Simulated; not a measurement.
**MnN: strain energy, fitted**

MnN, F-43m, a = 4.202 Å. The structure is a Materials Project entry; whether it is the stable form wasn't checked. The program: PBEsol, PAW, 420 eV, Γ-centred 14×14×10 mesh on 4 atoms, Gaussian smearing 0.10 eV; no spin polarisation. Series: uniaxial strain along c, with a, b and atoms relaxed; x is the strain in per cent. The axes a, b, c are those of the computed cell (2.972, 2.972, 4.202 Å), along [1 1 0], [-1 1 0], [0 0 1] of the cell named above. y is the free energy over the unstrained cell, V0 = 9.277 Å³/atom.

| x (%) | y (meV/atom) |
| --- | --- |
| -3.0 | 3.66 |
| -2.0 | 1.57 |
| -1.0 | 0.37 |
| 0.0 | 0.00 |
| 1.0 | 0.40 |
| 2.0 | ? |
| 3.0 | 3.07 |

**Question.** Fit y = c2 x² + c3 x³ to the other rows, turn c2 into a modulus, and predict the missing energy.

**Answer.** Least squares on the rows shown. y = 0.3737 x² − 0.01083 x³. In eV per unit strain² c2 is 3.737; this is Young's modulus along the axis (E = ½ Y V0 ε²): 2 × 3.737 × 160.2 / (9.277) = 129 GPa. At x = 2.0 the fit asked for gives 1.41 meV/atom. The run gave 1.45 meV/atom, so the fit is 0.04 meV/atom too low, a small miss on the scale of the series.

Wall-clock times with 4 atoms in the input, where recorded: PBEsol single point, 9.6 s; PBEsol cell relaxation (6 runs), 59 to 98 s each. They ran on one thread (processor not recorded). This isn't a like-for-like benchmark. The program was a development build.
